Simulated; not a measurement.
EuCd, one cell by several methods

```yaml
crystal:
  lattice:
    - [3.91685, -0.03917, 0.00000]
    - [-0.03917, 3.91685, 0.00000]
    - [0.00000, 0.00000, 3.91685]
  atoms:
    - { symbol: Eu, position: [0.50000, 0.50000, 0.50000] }
    - { symbol: Cd, position: [0.00000, 0.00000, 0.00000] }
```

Atom numbers follow the list: Eu1, Cd2.

Structure from Materials Project entry mp-580236 (possibly hypothetical), not relaxed further. The listed cell was then made from it by scaling, straining or moving an atom.

Where the f shell is localised, expect the real compound to differ from this run without U.

The magnetic state is the one reached from the start moments; no search over orders was made, so it needn't be the ground state.

No spin–orbit coupling, which matters for the heavy atoms here.

Levels of theory: DFT, LDA, PAW with the program's default frozen-core files, scalar-relativistic; DFT, LDA, all-electron PAW with datasets made for the crystal, scalar-relativistic; DFT, LDA, all-electron LAPW, scalar-relativistic.

For PAW: a Γ-centred 11×11×11 k mesh, Fermi–Dirac smearing of 0.05 eV, cutoff 420 eV, spin-polarised from start moments Eu1 7 μB; the PAW files were made with PBE, and the program remakes their frozen cores for this functional. The crystal-made all-electron datasets (AE datasets) take a cutoff of 280 eV at this cell. LAPW targets a basis error of 0.25 meV/atom. The runs share mesh, smearing and spin set-up. Plane-wave (PAW) pressures include the program's estimate of the Pulay term.

Stress and pressure are positive in compression.

The change that made this cell: xy engineering shear strain of -2 %.

```
     method  moment of the cell (μB)   site moments (μB)  symmetry operations kept  pressure (GPa)
        PAW                     7.03  Eu1 6.81, Cd2 0.03                         8           -3.92
AE datasets                     7.04  Eu1 6.82, Cd2 0.03                         8           -3.85
       LAPW                     7.04  Eu1 6.90, Cd2 0.03                         8           -3.85
```

Can the differences be read as the error of the PAW files?

Yes, as far as these numbers show: moments and symmetry agree, so the runs reached one state, and PAW's pressure is off by -0.07 GPa.

Run times: 3 timed runs behind this (inputs of 2 atoms) took 3.9 to 17 min of wall time each, on one thread (processor not recorded). Launch command: `dft run input.yaml --threads 1 --pin off --max-ram 3072MiB --backend cpu --events-out ev --progress --plain --runs-dir out`. The program was a development build.
